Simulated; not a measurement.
Geometry optimisation: input, command and trajectory.

```yaml
crystal:
  lattice:
    - [2.2821369703, -3.7445050011, 0.0]
    - [2.2821369703, 3.7445050011, 0.0]
    - [0.0, 0.0, 13.5727915208]
  atoms:
    - { symbol: Hg, position: [0.3488018425, 0.6511981575, 0.9962508413] }
    - { symbol: Hg, position: [0.6511981575, 0.3488018425, 0.4962508413] }
    - { symbol: I, position: [0.089412541, 0.910587459, 0.8598069355] }
    - { symbol: I, position: [0.910587459, 0.089412541, 0.3598069355] }
    - { symbol: I, position: [0.6086502559, 0.3913497441, 0.1321422231] }
    - { symbol: I, position: [0.3913497441, 0.6086502559, 0.6321422231] }
basis:
  ecutwfc: 420
kpoints:
  mp_grid: { grid: [6, 6, 2] }
hamiltonian:
  xc: pbesol
scf:
  occupations: { method: gaussian, width: 0.02 }
output:
  forces: true
  stress: true
  eigenvalues: true
relax:
  adjacent_minimum: "off"
  f_tol: 0.02
  max_steps: 50
  cell: { stress_tol: 0.03 }
```

```bash
dft run input.yaml --threads 2 --pin off --max-ram 5120MiB --backend cpu --events-out ev --progress --plain --runs-dir out
```

Level of theory: DFT PBEsol, scalar-relativistic, plane waves, PAW.

Of 9 frames 9 are shown, positions in Å and forces in eV/Å; the SCF threshold varies from step to step. Steps run on the plane waves of an earlier cell, with a Pulay correction in the pressure. The basis is chosen afresh for the last frame, the zero of the energies, and can be on the way; energy and pressure step there, also at an unchanged geometry.

```xyz
6
Lattice="2.2821 -3.7445 0.0000 2.2821 3.7445 0.0000 0.0000 0.0000 13.5728" Properties=species:S:1:pos:R:3:forces:R:3 pbc="T T T" step=1 free_energy_over_end_meV_per_atom=3.69 pressure_GPa=-0.68
Hg    2.2821    1.1323   13.5219    0.0000   -0.0010   -0.0010
Hg    2.2821   -1.1323    6.7355    0.0000    0.0010   -0.0010
I     2.2821    3.0749   11.6700    0.0000   -0.1150    0.1960
I     2.2821   -3.0749    4.8836    0.0000    0.1150    0.1960
I     2.2821   -0.8137    1.7935    0.0000    0.0870   -0.1960
I     2.2821    0.8137    8.5799    0.0000   -0.0870   -0.1960
6
Lattice="2.2813 -3.7158 0.0000 2.2813 3.7158 0.0000 0.0000 0.0000 13.5675" Properties=species:S:1:pos:R:3:forces:R:3 pbc="T T T" step=2 free_energy_over_end_meV_per_atom=2.07 pressure_GPa=0.39
Hg    2.2813    1.0326   13.5178    0.0000   -0.0160   -0.0130
Hg    2.2813   -1.0326    6.7340    0.0000    0.0160   -0.0130
I     2.2813    2.9946   11.7339    0.0000    0.0960   -0.1090
I     2.2813   -2.9946    4.9501    0.0000   -0.0960   -0.1090
I     2.2813   -0.9373    1.7232    0.0000   -0.0290    0.1220
I     2.2813    0.9373    8.5069    0.0000    0.0290    0.1220
6
Lattice="2.2890 -3.7130 0.0000 2.2890 3.7130 0.0000 0.0000 0.0000 13.5590" Properties=species:S:1:pos:R:3:forces:R:3 pbc="T T T" step=3 free_energy_over_end_meV_per_atom=0.53 pressure_GPa=0.02
Hg    2.2890    1.1073   13.5069    0.0000   -0.0020   -0.0030
Hg    2.2890   -1.1073    6.7275    0.0000    0.0020   -0.0030
I     2.2890    3.0661   11.7049    0.0000    0.0080   -0.0120
I     2.2890   -3.0661    4.9254    0.0000   -0.0080   -0.0120
I     2.2890   -0.8519    1.7462    0.0000   -0.0130    0.0160
I     2.2890    0.8519    8.5257    0.0000    0.0130    0.0160
6
Lattice="2.2961 -3.7026 0.0000 2.2961 3.7026 0.0000 0.0000 0.0000 13.5391" Properties=species:S:1:pos:R:3:forces:R:3 pbc="T T T" step=4 free_energy_over_end_meV_per_atom=0.37 pressure_GPa=-0.01
Hg    2.2961    1.0945   13.4867    0.0000   -0.0060   -0.0010
Hg    2.2961   -1.0945    6.7171    0.0000    0.0060   -0.0010
I     2.2961    3.0524   11.6809    0.0000    0.0050    0.0110
I     2.2961   -3.0524    4.9113    0.0000   -0.0050    0.0110
I     2.2961   -0.8626    1.7509    0.0000    0.0030   -0.0100
I     2.2961    0.8626    8.5205    0.0000   -0.0030   -0.0100
6
Lattice="2.3106 -3.6849 0.0000 2.3106 3.6849 0.0000 0.0000 0.0000 13.5149" Properties=species:S:1:pos:R:3:forces:R:3 pbc="T T T" step=5 free_energy_over_end_meV_per_atom=0.17 pressure_GPa=0.01
Hg    2.3106    1.0919   13.4612    0.0000   -0.0060    0.0010
Hg    2.3106   -1.0919    6.7038    0.0000    0.0060    0.0010
I     2.3106    3.0543   11.6603    0.0000    0.0070    0.0120
I     2.3106   -3.0543    4.9028    0.0000   -0.0070    0.0120
I     2.3106   -0.8654    1.7488    0.0000    0.0020   -0.0130
I     2.3106    0.8654    8.5063    0.0000   -0.0020   -0.0130
6
Lattice="2.3371 -3.6620 0.0000 2.3371 3.6620 0.0000 0.0000 0.0000 13.4865" Properties=species:S:1:pos:R:3:forces:R:3 pbc="T T T" step=6 free_energy_over_end_meV_per_atom=-0.01 pressure_GPa=0.04
Hg    2.3371    1.0909   13.4308    0.0000   -0.0030    0.0020
Hg    2.3371   -1.0909    6.6875    0.0000    0.0030    0.0020
I     2.3371    3.0653   11.6434    0.0000    0.0080    0.0030
I     2.3371   -3.0653    4.9002    0.0000   -0.0080    0.0030
I     2.3371   -0.8714    1.7397    0.0000   -0.0030   -0.0050
I     2.3371    0.8714    8.4830    0.0000    0.0030   -0.0050
6
Lattice="2.3487 -3.6610 0.0000 2.3487 3.6610 0.0000 0.0000 0.0000 13.4545" Properties=species:S:1:pos:R:3:forces:R:3 pbc="T T T" step=7 free_energy_over_end_meV_per_atom=-0.05 pressure_GPa=0.02
Hg    2.3487    1.0934   13.3984    0.0000    0.0010    0.0000
Hg    2.3487   -1.0934    6.6712    0.0000   -0.0010    0.0000
I     2.3487    3.0779   11.6202    0.0000    0.0020    0.0000
I     2.3487   -3.0779    4.8930    0.0000   -0.0020    0.0000
I     2.3487   -0.8766    1.7316    0.0000   -0.0030    0.0010
I     2.3487    0.8766    8.4588    0.0000    0.0030    0.0010
6
Lattice="2.3522 -3.6611 0.0000 2.3522 3.6611 0.0000 0.0000 0.0000 13.4471" Properties=species:S:1:pos:R:3:forces:R:3 pbc="T T T" step=8 free_energy_over_end_meV_per_atom=-0.05 pressure_GPa=0.00
Hg    2.3522    1.0939   13.3910    0.0000    0.0020   -0.0010
Hg    2.3522   -1.0939    6.6674    0.0000   -0.0020   -0.0010
I     2.3522    3.0811   11.6151    0.0000   -0.0010    0.0000
I     2.3522   -3.0811    4.8916    0.0000    0.0010    0.0000
I     2.3522   -0.8784    1.7294    0.0000   -0.0010    0.0010
I     2.3522    0.8784    8.4530    0.0000    0.0010    0.0010
6
Lattice="2.3522 -3.6611 0.0000 2.3522 3.6611 0.0000 0.0000 0.0000 13.4471" Properties=species:S:1:pos:R:3:forces:R:3 pbc="T T T" step=9 free_energy_over_end_meV_per_atom=0.00 pressure_GPa=0.00
Hg    2.3522    1.0939   13.3910    0.0000    0.0020   -0.0010
Hg    2.3522   -1.0939    6.6674    0.0000   -0.0020   -0.0010
I     2.3522    3.0811   11.6151    0.0000   -0.0010    0.0000
I     2.3522   -3.0811    4.8916    0.0000    0.0010    0.0000
I     2.3522   -0.8784    1.7294    0.0000   -0.0010    0.0010
I     2.3522    0.8784    8.4530    0.0000    0.0010    0.0010
```

The run took 2.9 min on 2 threads of Intel(R) Xeon(R) Platinum 8488C (Sapphire Rapids) (shared host), peak memory 0.73 GiB.

Spin–orbit coupling is left out, which can shift energies with elements as heavy as these.